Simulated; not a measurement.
Wanted: the native input for a run.

| Property | Result |
| --- | --- |
| Task | elastic constants |
| Functional | PBE |
| Potentials or basis | all-electron LAPW, scalar-relativistic |
| Cutoff | 224 eV (chosen from the basis error) |
| Basis error allowed | 0.001 eV/atom |
| k mesh | 7 × 7 × 7 |
| Occupations | fermi-dirac, width 0.05 eV |
| Spin | no spin polarisation |

The system is ZrS.

```
CELL_PARAMETERS angstrom
0.00000 2.62500 2.62500
2.62500 0.00000 2.62500
2.62500 2.62500 0.00000
ATOMIC_POSITIONS crystal
Zr 0.00000 0.00000 0.00000
S 0.50000 0.50000 0.50000
```

These files were run (other wordings do the same):

input.yaml

```yaml
crystal:
  lattice:
    - [0.0, 2.625, 2.625]
    - [2.625, 0.0, 2.625]
    - [2.625, 2.625, 0.0]
  atoms:
    - { symbol: Zr, position: [0.0, 0.0, 0.0] }
    - { symbol: S, position: [0.5, 0.5, 0.5] }
kpoints:
  mp_grid: { grid: [7, 7, 7] }
scf:
  occupations: { method: fermi_dirac, width: 0.05 }
hamiltonian:
  xc: pbe
  pseudopotentials: { kind: all_electron, lapw: { basis_error: 0.001 } }
output:
  forces: true
  stress: true
elastic:
  mode: relaxed_ion
  stencil: two_point
```

Potentials or basis: all-electron LAPW, scalar-relativistic.

Command:

```bash
$ dft run input.yaml --threads 1 --pin off --max-ram 3072MiB --backend cpu --events-out ev --progress --plain --runs-dir out
```

It gave:

```json
{"Pressure": "-1.5 GPa", "Band gap on the k mesh": "none (metal or under the smearing width)", "Elastic constants C11, C12, C44": "319, 31, 17 GPa", "Voigt bulk modulus": "127 GPa"}
```

Caveat: the k mesh is thin for a metal, which can move the energy by tens of meV per atom; a metal's response needs a denser mesh; elastic constants of metals need much finer meshes, so these are rough.

It took 35 s on 1 thread of Arm Neoverse V2, with other jobs on the host, peak memory 0.34 GiB.
